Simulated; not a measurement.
A relaxation computed with an electronic-structure code, from input to last step.

```yaml
crystal:
  lattice:
    - [0.0, 0.0, 6.9128567344]
    - [6.3106566174, 3.6434592969, 0.0]
    - [-6.3106566174, 3.6434592968, 0.0]
  atoms:
    - { symbol: Ca, position: [0.25, 0.3333333333, 0.3333333333] }
    - { symbol: Sr, position: [0.25, 0.6666666667, 0.0] }
    - { symbol: Sr, position: [0.25, 0.0, 0.6666666667] }
    - { symbol: Sr, position: [0.75, 0.3333333333, 0.0] }
    - { symbol: Sr, position: [0.75, 0.6666666667, 0.6666666667] }
    - { symbol: Sr, position: [0.75, 0.0, 0.3333333333] }
basis:
  ecutwfc: 420
kpoints:
  mp_grid: { grid: [6, 6, 6] }
hamiltonian:
  xc: pbe
scf:
  occupations: { method: gaussian, width: 0.1 }
output:
  forces: true
  stress: true
  eigenvalues: true
relax:
  adjacent_minimum: "off"
  f_tol: 0.015
  max_steps: 60
  cell: { stress_tol: 0.15 }
```

```bash
dft run input.yaml --threads 1 --pin off --max-ram 2560MiB --backend cpu --events-out ev --progress --plain --runs-dir out
```

The calculation used DFT PBE, scalar-relativistic, plane waves, PAW.

Of 4 frames 3 are shown, positions in Å and forces in eV/Å; the SCF threshold varies from step to step. Steps run on the plane waves of an earlier cell, with a Pulay correction in the pressure. The basis is chosen afresh for the last frame, the zero of the energies, and at times for earlier ones too; energy and pressure step there, also at an unchanged geometry.

```xyz
6
Lattice="0.0000 0.0000 6.9129 6.3107 3.6435 0.0000 -6.3107 3.6435 0.0000" Properties=species:S:1:pos:R:3:forces:R:3 pbc="T T T" step=1 free_energy_over_end_meV_per_atom=0.87 pressure_GPa=-0.01
Ca    0.0000    2.4290    1.7282    0.0000    0.0000    0.0000
Sr    4.2071    2.4290    1.7282    0.0000    0.0000    0.0000
Sr   -4.2071    2.4290    1.7282    0.0000    0.0000    0.0000
Sr    2.1036    1.2145    5.1846   -0.0757    0.0437    0.0000
Sr    0.0000    4.8579    5.1846    0.0000   -0.0874    0.0000
Sr   -2.1036    1.2145    5.1846    0.0757    0.0437    0.0000
6
Lattice="0.0000 0.0000 6.9206 6.3058 3.6406 0.0000 -6.3058 3.6406 0.0000" Properties=species:S:1:pos:R:3:forces:R:3 pbc="T T T" step=2 free_energy_over_end_meV_per_atom=0.16 pressure_GPa=-0.01
Ca    0.0000    2.4271    1.7301    0.0000    0.0000    0.0000
Sr    4.2038    2.4271    1.7301    0.0000    0.0000    0.0000
Sr   -4.2038    2.4271    1.7301    0.0000    0.0000    0.0000
Sr    2.0835    1.2242    5.1904   -0.0329    0.0190    0.0000
Sr    0.0000    4.8329    5.1904    0.0000   -0.0380    0.0000
Sr   -2.0835    1.2242    5.1904    0.0329    0.0190    0.0000
6
Lattice="0.0000 0.0000 6.9274 6.3006 3.6376 0.0000 -6.3006 3.6376 0.0000" Properties=species:S:1:pos:R:3:forces:R:3 pbc="T T T" step=4 free_energy_over_end_meV_per_atom=0.00 pressure_GPa=0.00
Ca    0.0000    2.4251    1.7319    0.0000    0.0000    0.0000
Sr    4.2004    2.4251    1.7319    0.0000    0.0000    0.0000
Sr   -4.2004    2.4251    1.7319    0.0000    0.0000    0.0000
Sr    2.0676    1.2314    5.1956    0.0021   -0.0012    0.0000
Sr    0.0000    4.8125    5.1956    0.0000    0.0024    0.0000
Sr   -2.0676    1.2314    5.1956   -0.0021   -0.0012    0.0000
```

It took 89 s on 1 thread of Intel(R) Xeon(R) Platinum 8375C CPU @ 2.90GHz (Ice Lake) (shared host), peak memory 0.64 GiB.